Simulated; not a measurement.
## LuTe: what relativity and spin–orbit coupling change

```
CELL_PARAMETERS angstrom
0.00000 2.98050 2.98050
2.98050 0.00000 2.98050
2.98050 2.98050 0.00000
ATOMIC_POSITIONS crystal
Lu 0.00000 0.00000 0.00000
Te 0.50000 0.50000 0.50000
```

Atom numbers follow the list: Lu1, Te2.

The cell is COD entry 1538178, as deposited and not checked against the literature; nothing was relaxed.

One fixed cell is solved with PBE by PAW with the default files under different relativistic treatments. Pressure is positive in compression.

Sampling and basis: a Γ-centred 12×12×12 k mesh, Fermi–Dirac smearing of 0.03 eV, cutoff 420 eV, no spin polarisation.

```csv
setting,P (GPa),"lowest level at Γ above −25 eV, from the valence-band top or, without a gap, the Fermi level (eV)"
scalar-relativistic,?,-13.92
with spin–orbit coupling,?,-13.90
```

(1) What belongs in the row "with spin–orbit coupling", column "P (GPa)"?

(2) What belongs in the row "scalar-relativistic", column "P (GPa)"?

Results:

(1) 2.85.

(2) 3.01.

Cost: of two timed runs behind this (inputs of 2 atoms), the shorter took 15 s of wall time and the longer 65 s, on one thread of Intel Xeon 6975P-C (Granite Rapids), where recorded. Some hosts were shared, so the times are rough. The program was a development build.
